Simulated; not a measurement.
## SrIr2 in the MgCu2-type structure

**What was measured.** “Strong-coupling superconductivity of SrIr2 and SrRh2: Phonon engineering of metallic Ir and Rh”, 2021, arxiv:2108.03692 reports, for a powder of SrIr2 at 300 K: lattice constant a 7.7932 ± 0.0001 Å.

Level of theory: DFT, PBE, scalar-relativistic, no spin polarisation; plane waves to 420 eV with PAW datasets, Γ-centred 6×6×6 mesh, 0.05 eV Gaussian smearing; PAW files: the program's generated set soft_2.

```cif
data_structure
_symmetry_space_group_name_H-M 'Fd-3m:1'
_symmetry_Int_Tables_number 227
_cell_length_a 7.7443
_cell_length_b 7.7443
_cell_length_c 7.7443
_cell_angle_alpha 90.000
_cell_angle_beta 90.000
_cell_angle_gamma 90.000
_cell_volume 464.45
loop_
_atom_site_label
_atom_site_type_symbol
_atom_site_symmetry_multiplicity
_atom_site_Wyckoff_symbol
_atom_site_fract_x
_atom_site_fract_y
_atom_site_fract_z
_atom_site_occupancy
Sr1 Sr 8 a 0.25000 0.25000 0.25000 1
Ir1 Ir 16 d 0.12500 0.62500 0.12500 1
```

The compound is reported in the structure type of the start.

The cell above was scaled in volume, its shape and atoms being fixed by the lattice's symmetry. Energies are counted from the cell above.

| V (Å³/atom) | ΔE (meV/atom) | P from the stress (GPa) |
| --- | --- | --- |
| 18.288 | 30.12 | 9.59 |
| 18.578 | 15.45 | 6.66 |
| 18.965 | 3.71 | 3.14 |
| 19.352 | 0.00 | 0.01 |
| 19.739 | 3.44 | -2.78 |
| 20.126 | 13.24 | -5.27 |
| 20.707 | 38.36 | -8.48 |
| 21.287 | 74.16 | -11.18 |

**Question.** Do the energies and the pressures agree? Compare −ΔE/ΔV between neighbouring points (1 meV/Å³ = 0.1602 GPa) with the mean of their pressures.

**Answer.** 
| interval (Å³/atom) | −ΔE/ΔV (GPa) | mean P (GPa) |
| --- | --- | --- |
| 18.29 to 18.58 | 8.1 | 8.1 |
| 18.58 to 18.97 | 4.9 | 4.9 |
| 18.97 to 19.35 | 1.5 | 1.6 |
| 19.35 to 19.74 | -1.4 | -1.4 |
| 19.74 to 20.13 | -4.1 | -4.0 |
| 20.13 to 20.71 | -6.9 | -6.9 |
| 20.71 to 21.29 | -9.9 | -9.8 |
They differ by 0.06 GPa at most.

**Question.** What do the two routes give for V0, B0 and B0′?

**Answer.** A third-order Birch–Murnaghan fit of the energies: V0 = 19.35 Å³/atom, B0 = 148 GPa, B0′ = 4.8. A polynomial of P in ln V, with B = −dP/d ln V at P = 0: V0 = 19.35 Å³/atom, B0 = 148 GPa, B0′ = 4.8.

B0·V0 = 147.8 GPa × 19.35 Å³ = 17.85 eV/atom sets the scale: near the minimum ΔE ≈ ½ B0 V0 x², with x = V/V0 − 1, and a pressure of 1.5 GPa squeezes the volume by about 1 %. At the ends of the curve: x = −5.5 % predicts 27.0 meV/atom and the run gives 30.1; x = +10.0 % predicts 89.3 meV/atom and the run gives 74.2. Compression costs more and expansion less than the parabola says, since the crystal stiffens as it shrinks; B0′ measures that.

**Against experiment.** Against the measured lattice constant a of SrIr2, 7.7932 Å (300 K; powder; “Strong-coupling superconductivity of SrIr2 and SrRh2: Phonon engineering of metallic Ir and Rh”, 2021, arxiv:2108.03692), the calculated 7.744 Å is off by -0.6 %. The calculation is for a static lattice, without zero-point motion or thermal expansion.

These numbers lack spin–orbit coupling.

Run times: 8 of the runs behind this (PBE single point; inputs of 6 atoms) needed 0.71 to 11 s of wall time each (median 0.9 s), on 4 threads of Intel Xeon 6975P-C (Granite Rapids). Launch command: `dft run input.yaml --threads 4 --pin off --max-ram 7168MiB --backend cpu --events-out ev --progress --plain --runs-dir out`. The hosts were shared, and the program was a development build.
